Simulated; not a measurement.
# SiC (F-43m): Zr in place of Si

Aim: put Zr in place of Si into a supercell of SiC (F-43m) with 54 atoms, relax the atoms and find what it costs and how the neighbours respond.

All numbers below are computed with an electronic-structure code (DFT PBE, scalar-relativistic, plane waves, PAW).

2 further runs of the same task are left out: 2 set aside as unsound or not needed.

**1. Starting point**

The cell holds 54 atoms (C27Si26Zr): a = 9.291 Å, b = 9.291 Å, c = 9.291 Å, α = 60.00°, β = 60.00°, γ = 60.00°.

The coordinates of this cell stand in the input of its own run.

The host was relaxed before at PBE: a = 4.380 Å, b = 4.380 Å, c = 4.380 Å, α = 90.00°, β = 90.00°, γ = 90.00° (conventional cell), 10.501 Å³/atom.

Places, in fractions of the supercell: Zr in place of Si at (0.083, 0.083, 0.083). The start keeps the symmetry of the ideal site.

Earlier runs gave the host's free energy in this supercell, -23953.037 eV, its gap, 1.37 eV.

**2. Charge 0, atoms relaxed**

input.yaml reads:

```yaml
crystal:
  lattice:
    - [0.0, 6.5695889114, 6.5695889114]
    - [6.5695889114, 0.0, 6.5695889114]
    - [6.5695889114, 6.5695889114, 0.0]
  atoms:
    - { symbol: Zr, position: [0.0833333333, 0.0833333333, 0.0833333333] }
    - { symbol: Si, position: [0.0833333333, 0.0833333333, 0.4166666667] }
    - { symbol: Si, position: [0.0833333333, 0.0833333333, 0.75] }
    - { symbol: Si, position: [0.0833333333, 0.4166666667, 0.0833333333] }
    - { symbol: Si, position: [0.0833333333, 0.4166666667, 0.4166666667] }
    - { symbol: Si, position: [0.0833333333, 0.4166666667, 0.75] }
    - { symbol: Si, position: [0.0833333333, 0.75, 0.0833333333] }
    - { symbol: Si, position: [0.0833333333, 0.75, 0.4166666667] }
    - { symbol: Si, position: [0.0833333333, 0.75, 0.75] }
    - { symbol: Si, position: [0.4166666667, 0.0833333333, 0.0833333333] }
    - { symbol: Si, position: [0.4166666667, 0.0833333333, 0.4166666667] }
    - { symbol: Si, position: [0.4166666667, 0.0833333333, 0.75] }
    - { symbol: Si, position: [0.4166666667, 0.4166666667, 0.0833333333] }
    - { symbol: Si, position: [0.4166666667, 0.4166666667, 0.4166666667] }
    - { symbol: Si, position: [0.4166666667, 0.4166666667, 0.75] }
    - { symbol: Si, position: [0.4166666667, 0.75, 0.0833333333] }
    - { symbol: Si, position: [0.4166666667, 0.75, 0.4166666667] }
    - { symbol: Si, position: [0.4166666667, 0.75, 0.75] }
    - { symbol: Si, position: [0.75, 0.0833333333, 0.0833333333] }
    - { symbol: Si, position: [0.75, 0.0833333333, 0.4166666667] }
    - { symbol: Si, position: [0.75, 0.0833333333, 0.75] }
    - { symbol: Si, position: [0.75, 0.4166666667, 0.0833333333] }
    - { symbol: Si, position: [0.75, 0.4166666667, 0.4166666667] }
    - { symbol: Si, position: [0.75, 0.4166666667, 0.75] }
    - { symbol: Si, position: [0.75, 0.75, 0.0833333333] }
    - { symbol: Si, position: [0.75, 0.75, 0.4166666667] }
    - { symbol: Si, position: [0.75, 0.75, 0.75] }
    - { symbol: C, position: [0.3333333333, 0.0, 0.0] }
    - { symbol: C, position: [0.3333333333, 0.0, 0.3333333333] }
    - { symbol: C, position: [0.3333333333, 0.0, 0.6666666667] }
    - { symbol: C, position: [0.3333333333, 0.3333333333, 0.0] }
    - { symbol: C, position: [0.3333333333, 0.3333333333, 0.3333333333] }
    - { symbol: C, position: [0.3333333333, 0.3333333333, 0.6666666667] }
    - { symbol: C, position: [0.3333333333, 0.6666666667, 0.0] }
    - { symbol: C, position: [0.3333333333, 0.6666666667, 0.3333333333] }
    - { symbol: C, position: [0.3333333333, 0.6666666667, 0.6666666667] }
    - { symbol: C, position: [0.6666666667, 0.0, 0.0] }
    - { symbol: C, position: [0.6666666667, 0.0, 0.3333333333] }
    - { symbol: C, position: [0.6666666667, 0.0, 0.6666666667] }
    - { symbol: C, position: [0.6666666667, 0.3333333333, 0.0] }
    - { symbol: C, position: [0.6666666667, 0.3333333333, 0.3333333333] }
    - { symbol: C, position: [0.6666666667, 0.3333333333, 0.6666666667] }
    - { symbol: C, position: [0.6666666667, 0.6666666667, 0.0] }
    - { symbol: C, position: [0.6666666667, 0.6666666667, 0.3333333333] }
    - { symbol: C, position: [0.6666666667, 0.6666666667, 0.6666666667] }
    - { symbol: C, position: [0.0, 0.0, 0.0] }
    - { symbol: C, position: [0.0, 0.0, 0.3333333333] }
    - { symbol: C, position: [0.0, 0.0, 0.6666666667] }
    - { symbol: C, position: [0.0, 0.3333333333, 0.0] }
    - { symbol: C, position: [0.0, 0.3333333333, 0.3333333333] }
    - { symbol: C, position: [0.0, 0.3333333333, 0.6666666667] }
    - { symbol: C, position: [0.0, 0.6666666667, 0.0] }
    - { symbol: C, position: [0.0, 0.6666666667, 0.3333333333] }
    - { symbol: C, position: [0.0, 0.6666666667, 0.6666666667] }
  host:
    lattice:
      - [0.0, 2.1898629705, 2.1898629705]
      - [2.1898629705, 0.0, 2.1898629705]
      - [2.1898629705, 2.1898629705, 0.0]
    atoms:
      - { symbol: Si, position: [0.25, 0.25, 0.25] }
      - { symbol: C, position: [0.0, 0.0, 0.0] }
basis:
  ecutwfc: 420
  xc_grid: 2
kpoints:
  mp_grid: { grid: [2, 2, 2], shift: [0.0, 0.0, 0.0] }
hamiltonian:
  xc: pbe
scf:
  occupations: { method: gaussian, width: 0.02 }
output:
  forces: true
  stress: false
  eigenvalues: true
  charged_corrections: { defect_position: [0.08333333, 0.08333333, 0.08333333] }
  write_density: true
  write_potential: true
  elf: true
  volumetric_format: npy
relax:
  adjacent_minimum: "off"
  f_tol: 0.03
  max_steps: 40
```

On the command line:

```bash
$ dft run input.yaml --threads 8 --pin off --max-ram 16384MiB --backend cpu --events-out ev --progress --plain --runs-dir out
```

Standard output:

```text
Warning: RAYON_NUM_THREADS=8 ignored (pool sized by the plan → 8); use --threads N
Engine: dft, aarch64-unknown-linux-gnu
Pseudopotentials: kind: paw
Pseudopotential: Zr, paw, valence charge 12, recommended cutoff 420 eV (normal), Zr.paw
Pseudopotential: Si, paw, valence charge 4, recommended cutoff 420 eV (normal), Si.paw
Pseudopotential: C, paw, valence charge 4, recommended cutoff 420 eV (normal), C.paw
Functional definition: PBE
  parameter kappa = 0.804
  parameter beta = 0.06672455060314922
  exchange = pbe_x(kappa = kappa, mu = beta*pi^2/3)
  correlation = pbe_c(beta = beta)
Crystal: 54 atoms, lattice volume = 567.080 Å³
Basis set: ecut = 420 eV, 11017 PW (Γ), exchange–correlation on 128×128×128 points (8 copies of the dense FFT grid, shifted against one another)
Bands: 166, of which v1, the nominal top of the filled ones, is band 112 counted from 1 (111 counted from 0)
Symmetry: 24 space group operations
Space group: F-43m (ITA 216), of the structure as read, at distance tolerance 8.3e-5 Å
k-points: 3 of 8
Non-local potential: Zr, projectors of the file, l = 0: 3, l = 1: 2, l = 2: 2, l = 3: 2
Non-local potential: Si, projectors of the file, l = 0: 2, l = 1: 2, l = 2: 2
Non-local potential: C, projectors of the file, l = 0: 2, l = 1: 2, l = 2: 1
PAW form: soft (Blöchl's): semilocal exchange-correlation on the pseudo side does not see the compensation charge
PAW one-centre angular grid: Zr, 590 points (default); XC on 64 Gauss nodes
PAW one-centre angular grid: Si, 110 points (default); XC on 64 Gauss nodes
PAW one-centre angular grid: C, 110 points (default); XC on 64 Gauss nodes
Initial density: superposition of atomic densities (neutral atoms: chi_scale 0, normalization atom), corrected by the library's trained network
Initial wavefunctions: pseudopotential atomic-orbital guess
Functional: x = pbe(κ = 0.804, μ = 0.2195149727645171), c = pbe(β = 0.06672455060314922)
SCF iter   1: F=—  HF=-27496.205181 eV  |F-HF|=—  |Δ(HF+E_count)|=         —  Δρ=3.45e-3  dr2=9.20e-2  ethr=1.77e-3  ⟨swp⟩=6.0  Hψ=2225  notcnv=0  defer=46
preconditioner: auto → Resta (q_TF=auto, 2.337 Å⁻¹)  ε∞=4.9  [insulator: Δε(μ)=1.522 eV  Ē_g=11.650 eV  σ=0.020 eV  W_gap=1.00  n_scr=112 (ndim 8)  ℏωp=22.9 eV  f_vac=0.000  D(μ)=0.00/eV (n_scr^D=0)  ε∞_Penn≈4.9]
SCF iter   2: F=—  HF=-27496.190908 eV  |F-HF|=—  |Δ(HF+E_count)|=   1.43e-2  Δρ=1.54e-3  dr2=1.35e-2  ethr=4.11e-5  ⟨swp⟩=2.0  Hψ=929  notcnv=0  defer=142
SCF iter   3: F=—  HF=-27496.191225 eV  |F-HF|=—  |Δ(HF+E_count)|=   3.16e-4  Δρ=4.24e-4  dr2=6.90e-4  ethr=6.05e-6  ⟨swp⟩=2.0  Hψ=594  notcnv=0  defer=142
SCF iter   4: F=—  HF=-27496.191408 eV  |F-HF|=—  |Δ(HF+E_count)|=   1.84e-4  Δρ=1.16e-4  dr2=6.81e-5  ethr=3.08e-7  ⟨swp⟩=2.0  Hψ=692  notcnv=0  defer=142
iter 5 did not close the SCF: its close was put off for the readings that it lacked (scf_convergence_deferred on its scf_iter line)
SCF iter   5: F=-27496.191433 eV  HF=-27496.191431 eV  |F-HF|=1.83e-6  |Δ(HF+E_count)|=   2.26e-5  Δρ=2.77e-5  dr2=3.91e-6  ethr=3.04e-8  ⟨swp⟩=2.3  Hψ=699  notcnv=0  defer=142
SCF iter   6: F=-27496.191433 eV  HF=-27496.191433 eV  |F-HF|=5.93e-8  |Δ(HF+E_count)|=   2.46e-6  Δρ=5.59e-6  dr2=1.68e-7  ethr=1.75e-9  ⟨swp⟩=17.0  Hψ=4422  notcnv=0
SCF 1 converged in 6 iterations: F = -27496.191433 eV  dr2 = 1.68e-7
relax step   1: F+E_penalty+E_count = -27496.19143339 eV  Δ(F+E_penalty+E_count) = +0.000e0 eV  max|allowed force component| = 4.042e0 eV/Å  Δτ_max = 0.0000 Å  (6 SCF iters, dr2 threshold 2.25e-5 eV, accepted)
Initial density: handed on by an earlier stage of this run
Initial wavefunctions: those handed on with the density
iter 1 solved again at ethr=1.23e-3 eV; its pass at ethr=3.10e-3 eV (dr2=2.75e0 eV) is discarded
SCF iter   1: F=—  HF=-27499.366599 eV  |F-HF|=—  |Δ(HF+E_count)|=         —  Δρ=1.45e-2  dr2=2.80e0  ethr=1.23e-3  ⟨swp⟩=1.0  Hψ=1765  notcnv=0  defer=139
preconditioner: auto → Resta (q_TF=auto, 2.337 Å⁻¹)  ε∞=4.9  [insulator: Δε(μ)=1.199 eV  Ē_g=11.671 eV  σ=0.020 eV  W_gap=1.00  n_scr=112 (ndim 8)  ℏωp=22.9 eV  f_vac=0.000  D(μ)=0.00/eV (n_scr^D=0)  ε∞_Penn≈4.9]
SCF iter   2: F=—  HF=-27498.692904 eV  |F-HF|=—  |Δ(HF+E_count)|=   6.74e-1  Δρ=5.17e-3  dr2=2.12e-1  ethr=1.23e-3  ⟨swp⟩=2.3  Hψ=560  notcnv=0  defer=139
SCF iter   3: F=—  HF=-27498.633771 eV  |F-HF|=—  |Δ(HF+E_count)|=   5.91e-2  Δρ=1.53e-3  dr2=1.19e-2  ethr=9.48e-5  ⟨swp⟩=3.0  Hψ=825  notcnv=0  defer=143
SCF iter   4: F=—  HF=-27498.631545 eV  |F-HF|=—  |Δ(HF+E_count)|=   2.23e-3  Δρ=3.98e-4  dr2=8.12e-4  ethr=5.33e-6  ⟨swp⟩=2.0  Hψ=710  notcnv=0  defer=143
SCF iter   5: F=—  HF=-27498.631521 eV  |F-HF|=—  |Δ(HF+E_count)|=   2.39e-5  Δρ=1.10e-4  dr2=7.02e-5  ethr=4.46e-8  ⟨swp⟩=17.7  Hψ=4884  notcnv=0
SCF iter   6: F=-27498.631525 eV  HF=-27498.631528 eV  |F-HF|=3.13e-6  |Δ(HF+E_count)|=   7.50e-6  Δρ=2.76e-5  dr2=5.58e-6  ethr=3.13e-8  ⟨swp⟩=12.7  Hψ=4197  notcnv=0
SCF 2 converged in 6 iterations: F = -27498.631525 eV  dr2 = 5.58e-6
relax step   2: F+E_penalty+E_count = -27498.63152506 eV  Δ(F+E_penalty+E_count) = -2.440e0 eV  max|allowed force component| = 6.018e-1 eV/Å  Δτ_max = 0.1676 Å  (6 SCF iters, dr2 threshold 1.00e-4 eV, accepted)
SCF iter   1: F=—  HF=-27498.821430 eV  |F-HF|=—  |Δ(HF+E_count)|=         —  Δρ=3.81e-3  dr2=1.83e-1  ethr=6.75e-4  ⟨swp⟩=3.0  Hψ=676  notcnv=0  defer=143
preconditioner: auto → Resta (q_TF=auto, 2.337 Å⁻¹)  ε∞=4.9  [insulator: Δε(μ)=1.337 eV  Ē_g=11.628 eV  σ=0.020 eV  W_gap=1.00  n_scr=112 (ndim 8)  ℏωp=22.9 eV  f_vac=0.000  D(μ)=0.00/eV (n_scr^D=0)  ε∞_Penn≈4.9]
SCF iter   2: F=—  HF=-27498.779967 eV  |F-HF|=—  |Δ(HF+E_count)|=   4.15e-2  Δρ=1.34e-3  dr2=1.41e-2  ethr=8.16e-5  ⟨swp⟩=2.3  Hψ=748  notcnv=0  defer=143
SCF iter   3: F=—  HF=-27498.776346 eV  |F-HF|=—  |Δ(HF+E_count)|=   3.62e-3  Δρ=4.82e-4  dr2=1.30e-3  ethr=6.29e-6  ⟨swp⟩=2.0  Hψ=625  notcnv=0  defer=143
SCF iter   4: F=—  HF=-27498.776021 eV  |F-HF|=—  |Δ(HF+E_count)|=   3.25e-4  Δρ=1.22e-4  dr2=9.98e-5  ethr=5.78e-7  ⟨swp⟩=2.0  Hψ=691  notcnv=0  defer=143
SCF iter   5: F=-27498.776009 eV  HF=-27498.776011 eV  |F-HF|=1.33e-6  |Δ(HF+E_count)|=   1.06e-5  Δρ=3.47e-5  dr2=7.79e-6  ethr=1.01e-8  ⟨swp⟩=18.3  Hψ=4948  notcnv=0
SCF 3 converged in 5 iterations: F = -27498.776009 eV  dr2 = 7.79e-6
relax step   3: F+E_penalty+E_count = -27498.77600950 eV  Δ(F+E_penalty+E_count) = -1.445e-1 eV  max|allowed force component| = 1.577e-1 eV/Å  Δτ_max = 0.0324 Å  (5 SCF iters, dr2 threshold 2.26e-5 eV, accepted)
SCF iter   1: F=—  HF=-27498.784741 eV  |F-HF|=—  |Δ(HF+E_count)|=         —  Δρ=9.08e-4  dr2=6.54e-3  ethr=5.89e-5  ⟨swp⟩=2.7  Hψ=722  notcnv=0  defer=141
preconditioner: auto → Resta (q_TF=auto, 2.337 Å⁻¹)  ε∞=4.9  [insulator: Δε(μ)=1.408 eV  Ē_g=11.616 eV  σ=0.020 eV  W_gap=1.00  n_scr=112 (ndim 8)  ℏωp=22.9 eV  f_vac=0.000  D(μ)=0.00/eV (n_scr^D=0)  ε∞_Penn≈4.9]
SCF iter   2: F=—  HF=-27498.783447 eV  |F-HF|=—  |Δ(HF+E_count)|=   1.29e-3  Δρ=3.20e-4  dr2=6.70e-4  ethr=2.92e-6  ⟨swp⟩=2.0  Hψ=795  notcnv=0  defer=141
SCF iter   3: F=—  HF=-27498.783716 eV  |F-HF|=—  |Δ(HF+E_count)|=   2.69e-4  Δρ=1.40e-4  dr2=1.08e-4  ethr=2.99e-7  ⟨swp⟩=2.0  Hψ=551  notcnv=0  defer=141
SCF iter   4: F=—  HF=-27498.783701 eV  |F-HF|=—  |Δ(HF+E_count)|=   1.58e-5  Δρ=2.88e-5  dr2=6.47e-6  ethr=4.84e-8  ⟨swp⟩=2.3  Hψ=619  notcnv=0  defer=141
SCF iter   5: F=-27498.783701 eV  HF=-27498.783701 eV  |F-HF|=9.20e-8  |Δ(HF+E_count)|=   1.68e-7  Δρ=7.59e-6  dr2=3.39e-7  ethr=6.94e-10  ⟨swp⟩=15.3  Hψ=4011  notcnv=0
SCF 4 converged in 5 iterations: F = -27498.783701 eV  dr2 = 3.39e-7
relax step   4: F+E_penalty+E_count = -27498.78370064 eV  Δ(F+E_penalty+E_count) = -7.691e-3 eV  max|allowed force component| = 1.683e-2 eV/Å  Δτ_max = 0.0055 Å  (5 SCF iters, dr2 threshold 1.55e-6 eV, accepted)
iter 1 solved again at ethr=1.41e-10 eV; its pass at ethr=3.10e-3 eV (dr2=3.17e-7 eV) is discarded
SCF iter   1: F=—  HF=-27498.783599 eV  |F-HF|=—  |Δ(HF+E_count)|=         —  Δρ=7.54e-6  dr2=3.19e-7  ethr=1.41e-10  ⟨swp⟩=1.0  Hψ=1170  notcnv=0
preconditioner: auto → Resta (q_TF=auto, 2.337 Å⁻¹)  ε∞=4.9  [insulator: Δε(μ)=1.412 eV  Ē_g=11.614 eV  σ=0.020 eV  W_gap=1.00  n_scr=112 (ndim 8)  ℏωp=22.9 eV  f_vac=0.000  D(μ)=0.00/eV (n_scr^D=0)  ε∞_Penn≈4.9]
SCF iter   2: F=—  HF=-27498.783701 eV  |F-HF|=—  |Δ(HF+E_count)|=   1.02e-4  Δρ=3.43e-6  dr2=6.68e-8  ethr=4.46e-11  ⟨swp⟩=6.7  Hψ=2779  notcnv=0
SCF iter   3: F=-27498.783701 eV  HF=-27498.783701 eV  |F-HF|=3.30e-9  |Δ(HF+E_count)|=   2.49e-8  Δρ=1.29e-6  dr2=1.18e-8  ethr=2.98e-11  ⟨swp⟩=5.7  Hψ=2515  notcnv=0
SCF 5 converged in 3 iterations: F = -27498.783701 eV  dr2 = 1.18e-8
relax step   5: F+E_penalty+E_count = -27498.78370075 eV  Δ(F+E_penalty+E_count) = -1.092e-7 eV  max|allowed force component| = 1.690e-2 eV/Å  Δτ_max = 0.0000 Å  (3 SCF iters, accepted)
SCF converged after 3 iterations
Free energy (F): -27498.783701 eV
Harris-Foulkes:  -27498.783701 eV  (|F-HF|=3.30e-9)
Internal energy: -27498.783701 eV  (E = F + TS)
E sigma→0 (E₀):  -27498.783701 eV
Fermi energy:    10.269929 eV
--- Per-component energies (eV) ---
  E_band       = 661.233735
  E_kinetic    = 3959.124679
  E_local      = -3717.975582  (includes V_loc(G=0)·N_el)
  E_nonlocal   = 1453.476184
  E_hartree    = 1194.885893
  E_xc         = -2954.741359
  E_vxc        = -3096.746325  (∫ρ·V_xc dr)
  E_paw        = -18967.415704  (= ΣΔE_a)
  E_vpaw       = -326.418496  (= ΣTr[D̂ρ^β])
  E_aug_tail   = 0.000337  (compensation charges beyond the density's cutoff)
  E_ewald      = -8466.138148
  E_smearing   = -0.000000  (= −TS)
  E_closure    = 0.000000  (closes the sum)
  Σ components = -27498.783701   (vs F -27498.783701, Δ=0.00e0)
--- Forces (eV/Å), atoms counted from 1 ---
  atom   1  Zr    -0.00000000     0.00000000     0.00000000
  atom   2  Si     0.00544111     0.00544111    -0.00412577
  atom   3  Si    -0.00544111    -0.00544111    -0.00412577
  atom   4  Si     0.00544111    -0.00412577     0.00544111
  atom   5  Si    -0.00753951     0.00753951     0.00753951
  atom   6  Si     0.00412577    -0.00544111     0.00544111
  atom   7  Si    -0.00544111    -0.00412577    -0.00544111
  atom   8  Si     0.00412577     0.00544111    -0.00544111
  atom   9  Si    -0.00222355     0.00222355     0.00222355
  atom  10  Si    -0.00412577     0.00544111     0.00544111
  atom  11  Si     0.00753951    -0.00753951     0.00753951
  atom  12  Si    -0.00544111     0.00412577     0.00544111
  atom  13  Si     0.00753951     0.00753951    -0.00753951
  atom  14  Si    -0.00753951    -0.00753951    -0.00753951
  atom  15  Si    -0.00000000     0.00000000    -0.00860653
  atom  16  Si    -0.00544111     0.00544111     0.00412577
  atom  17  Si    -0.00000000    -0.00860653    -0.00000000
  atom  18  Si     0.00860653     0.00000000     0.00000000
  atom  19  Si    -0.00412577    -0.00544111    -0.00544111
  atom  20  Si     0.00544111     0.00412577    -0.00544111
  atom  21  Si     0.00222355    -0.00222355     0.00222355
  atom  22  Si     0.00544111    -0.00544111     0.00412577
  atom  23  Si    -0.00860653     0.00000000     0.00000000
  atom  24  Si    -0.00000000     0.00860653     0.00000000
  atom  25  Si     0.00222355     0.00222355    -0.00222355
  atom  26  Si    -0.00000000     0.00000000     0.00860653
```

[end of part 1 of 2]

Time and hardware: 4 of the runs behind this (inputs of 2 to 54 atoms) needed 0.86 to 18 s of wall time each, on 8 threads of Arm Neoverse V2. Among them: PBE cell relaxation (2 atoms), 1.4 s; PBE single point (54 atoms), 3.1 s; PBE relaxation (54 atoms), 18 s. This isn't a like-for-like benchmark. The machines were shared with other jobs. The program was a development build.
